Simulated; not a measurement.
**KBr with Ag replacing K — gradients around a point defect**

Defect: Ag replacing K, neutral cell, 54 atoms; a supercell of KBr (rock salt type, Fm-3m) built from a structure deposited in the COD, with the ions relaxed around the defect (PBE).

```cif
data_K26AgBr27
_symmetry_space_group_name_H-M 'Fm-3m'
_symmetry_Int_Tables_number 225
_cell_length_a 19.8000
_cell_length_b 19.8000
_cell_length_c 19.8000
_cell_angle_alpha 90.000
_cell_angle_beta 90.000
_cell_angle_gamma 90.000
loop_
_atom_site_label
_atom_site_type_symbol
_atom_site_symmetry_multiplicity
_atom_site_Wyckoff_symbol
_atom_site_fract_x
_atom_site_fract_y
_atom_site_fract_z
Ag Ag 4 a 0.0000 0.0000 0.0000
K2 K 48 h 0.1653 0.1653 0.0000
K5 K 32 f 0.3332 0.1668 0.1668
K15 K 24 e 0.5000 0.5000 0.3306
Br28 Br 32 f 0.1668 0.1668 0.1668
Br30 Br 24 e 0.5000 0.5000 0.1544
Br32 Br 48 i 0.5000 0.3331 0.3331
Br41 Br 4 b 0.5000 0.5000 0.5000
```

One atom of each set is listed; the run and its k-mesh use a cell of 54 atoms with edges of 14.00, 14.00, 14.00 Å.

Computed with an electronic-structure code: DFT, PBE, plane waves and PAW, scalar-relativistic, 420 eV cutoff, Γ-centred 2×2×2 k-points, Fermi–Dirac smearing 0.01 eV.

Conventions: |V_zz| ≥ |V_yy| ≥ |V_xx|, η = (V_xx − V_yy)/V_zz, C_Q = eQV_zz/h.

Moments used: Q(79Br) = 308.7 mb; Q(39K) = 60.30 mb. A dash for C_Q marks nuclei without such a moment.

Question: What gradients do the nuclei at and around the defect feel?

Answer: The run is not spin-polarised.

```tsv
site	atoms alike	distance (Å)	to the next image (Å)	V_zz (10²¹ V/m²)	η	C_Q (MHz)
Ag	1	0.00	14.00	0.00	–	–
Br30	6	3.06	12.04	7.73	0.00	57.7
K2	12	4.63	9.37	-0.36	0.92	-0.520
Br28	8	5.72	9.90	-0.23	0.00	-1.75
K15	6	6.55	10.45	0.50	0.00	0.735
Br32	12	7.38	7.38	0.86	0.27	6.44
K5	8	8.08	8.08	<0.005	–	≈0
Br41	1	9.90	9.90	0.00	–	0
```

In the pure host every site is cubic and has no gradient, so all of these come from the defect and its images.

The impurity has 6 Br at 3.06 Å.

The defect repeats with the cell of 54 atoms, so it feels its images. Br32, K5 and Br41 lie about as near to a second image as to the first, so V_zz and η there (zeros too) aren't those beside a lone defect. The relaxation keeps the site symmetry m-3m of the start, so the impurity can't leave its site; a start off the site could end lower. Without spin–orbit coupling (the program notes it for Ag) the gradients can shift by some per cent, and by up to a factor of two, as the program warns. Where η is near 1 the sign of V_zz means little.

The relaxation (4 steps) took 2 min of wall time (7.7 min of CPU time) and 7.3 GiB at its peak, on 4 threads of Arm Neoverse V1 (aarch64; 8 cores open to the job, memory cap 8.0 GiB, no GPU), a shared host with a load of 0.5 a core.
